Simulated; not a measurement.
Wanted: the native input for a run.

```
Task                : band structure
Functional          : LDA
Potentials or basis : all-electron LAPW, scalar-relativistic
Cutoff              : 228 eV (chosen from the basis error)
Basis error allowed : 0.001 eV/atom
k mesh              : 8 × 8 × 8
Occupations         : fermi-dirac, width 0.05 eV
Spin                : no spin polarisation
```

Crystal: SnAs.

```
Sn As
1.0
     0.00000    2.84050    2.84050
     2.84050    0.00000    2.84050
     2.84050    2.84050    0.00000
Sn As
1 1
Direct
  0.00000 0.00000 0.00000
  0.50000 0.50000 0.50000
```

The input as run:

input.yaml

```yaml
crystal:
  lattice:
    - [0.0, 2.8405, 2.8405]
    - [2.8405, 0.0, 2.8405]
    - [2.8405, 2.8405, 0.0]
  atoms:
    - { symbol: Sn, position: [0.0, 0.0, 0.0] }
    - { symbol: As, position: [0.5, 0.5, 0.5] }
kpoints:
  mp_grid: { grid: [8, 8, 8] }
  band_path:
    path:
      - [0.0, 0.0, 0.0]
      - [0.5, 0.0, 0.5]
      - [0.5, 0.25, 0.75]
      - [0.375, 0.375, 0.75]
      - [0.0, 0.0, 0.0]
      - [0.5, 0.5, 0.5]
      - [0.625, 0.25, 0.625]
      - [0.5, 0.25, 0.75]
    npoints: 6
scf:
  occupations: { method: fermi_dirac, width: 0.05 }
hamiltonian:
  xc: lda
  pseudopotentials: { kind: all_electron, lapw: { basis_error: 0.001 } }
output:
  forces: true
  stress: true
  eigenvalues: true
```

Potentials or basis: all-electron LAPW, scalar-relativistic.

The run is started by

```console
$ dft run input.yaml --threads 1 --pin off --max-ram 3072MiB --backend cpu --events-out ev --progress --plain --runs-dir out
```

Results of the run:

```
Pressure                : -0.3 GPa
Band gap along the path : none (metal or under the smearing width)
```

Caveat: spin-orbit coupling is left out, which moves the levels of the heavy elements.

It took 9.9 s on 1 thread of Arm Neoverse V2, with other jobs on the host, peak memory 0.28 GiB.
